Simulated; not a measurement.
W:

```
W
1.0
    -1.58234    1.58234    1.58234
     1.58234   -1.58234    1.58234
     1.58234    1.58234   -1.58234
W
1
Direct
  0.00000 0.00000 0.00000
```

The cell isn't the ideal one: strain_xy = 0.

Base run:

* Program: an electronic-structure code
* Functional: PBEsol
* Potentials or basis: all-electron LAPW, scalar-relativistic
* Cutoff: 286 eV (chosen from the basis error)
* Basis error allowed: 0.001 eV/atom
* k mesh: 12 × 12 × 12
* Occupations: fermi-dirac, width 0.05 eV
* Spin: no spin polarisation

Its results: pressure -2.9 GPa.

After a change of settings the same cell gave: pressure -8.9 GPa. Which change was it?
A. functional from PBEsol to r2SCAN
B. functional from PBEsol to LDA
C. functional from PBEsol to PBE

B.

LDA binds more tightly than PBEsol, so the same cell stands under less pressure.

Timing: 4 timed runs behind this took 7.8 to 17 s of wall time each, on one thread of AMD EPYC 7R43 (Zen 3) or Intel Xeon Platinum 8488C (Sapphire Rapids). The hosts were shared, so the times are rough. The program was a development build.
